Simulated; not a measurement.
The elements of this relaxed crystal are hidden behind letters.

```
lattice vectors (Å)
   0.0000    2.7700    2.7700
   2.7700    0.0000    2.7700
   2.7700    2.7700    0.0000
fractional positions
X 0.0000 0.0000 0.0000
Z 0.5000 0.5000 0.5000
```

All numbers below come from an electronic-structure code, DFT PBE, scalar-relativistic, plane waves, PAW. The final run on the 2-atom cell used 420 eV, a Γ-centred 18×18×18 mesh, 0.10 eV smearing and no spin polarisation.

| Quantity | Value |
| --- | --- |
| Space group | Fm-3m (No. 225) |
| Conventional cell | a = 5.540 Å |
| Volume per atom | 21.25 Å³ |
| Density | 5.70 g/cm³ |
| Energy over the elements | 0.00 eV/atom |
| Gap on the 18×18×18 mesh of the 2-atom cell | 0 eV (a metal) |

Energies are uncorrected and count from the elements' standard states at the same level.

Question: X is a p-block element of period 5 and Z is a p-block element of period 3. Which elements are they?

Answer: X = In, Z = P, so the formula is InP, here in the rock salt type. Density times volume gives a mean mass of 5.70 × 21.25/1.6605 = 72.9 u per atom, and this set has 72.9 u. In has 6 P at 2.77 Å; P is surrounded by 6 In at 2.77 Å. Other sets within the hints have nearly the same mass, so mass alone doesn't settle it; this one was computed.

A later test with randomly moved atoms came back to the same energy, though modes that don't fit the test's cell weren't probed. Another cell of InP relaxed alike, in F-43m (a cell as deposited in COD), lies 247 meV/atom lower, so this cell isn't the stable form at this level.

Wall times with 2 atoms in the input, where recorded: PBE single point, 0.79 s; PBE cell relaxation (3 runs), 3.9 to 23 s each. They ran on one thread of AMD EPYC 7R43 (Zen 3). Launch command: `dft run input.yaml --threads 1 --pin off --max-ram 2560MiB --backend cpu --events-out ev --progress --plain --runs-dir out`. This isn't a like-for-like benchmark. The hosts were shared with other jobs. The program was a development build.
